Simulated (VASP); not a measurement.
Set up this calculation in VASP 6.6.1, as the native input.

| Property | Result |
| --- | --- |
| Task | single point |
| Functional | PBEsol |
| Potentials or basis | VASP PAW PBE potentials, release 64 (La, Tl_d) |
| Cutoff | 520 eV |
| k mesh | 4 × 4 × 4 |
| Occupations | fermi-dirac, width 0.1 eV |
| Spin | no spin polarisation |
| Dipole correction | no |
| Further INCAR settings | ALGO = Normal; EDIFF = 1e-06; NBANDS = 33 |

The structure of LaTl3 lies in POSCAR:

```
LaTl3
1.0
    4.7990000000      0.0000000000      0.0000000000
    0.0000000000      4.7990000000      0.0000000000
    0.0000000000      0.0000000000      4.7990000000
La Tl
1 3
Direct
    0.0000000000      0.0000000000      0.0000000000
    0.0000000000      0.5000000000      0.5000000000
    0.5000000000      0.0000000000      0.5000000000
    0.5000000000      0.5000000000      0.0000000000
```

One way to write it, as run:

INCAR

```
PREC = Accurate
ENCUT = 520
EDIFF = 1E-6
ISMEAR = -1
SIGMA = 0.1
LREAL = False
LASPH = True
NELM = 100
ALGO = Normal
ISIF = 2
LWAVE = False
LCHARG = False
GGA = PS
NBANDS = 33
```

KPOINTS

```
Automatic mesh
0
Gamma
  4 4 4
```

Potentials or basis: VASP PAW PBE potentials, release 64 (La, Tl_d).

Run with:

```sh
$ cat potpaw_PBE.64/La/POTCAR potpaw_PBE.64/Tl_d/POTCAR > POTCAR
$ mpirun -np 1 vasp_std > vasp.out
```

Results of the run:

* Pressure: -0.1 GPa
* Band gap on the k mesh: none (metal or under the smearing width)

Caveat: the PAW data sets were made with another functional, which shifts forces and pressure a little.

It took 35 s on 1 thread of Intel(R) Xeon(R) Platinum 8488C (Sapphire Rapids) (shared host), peak memory 0.22 GiB.
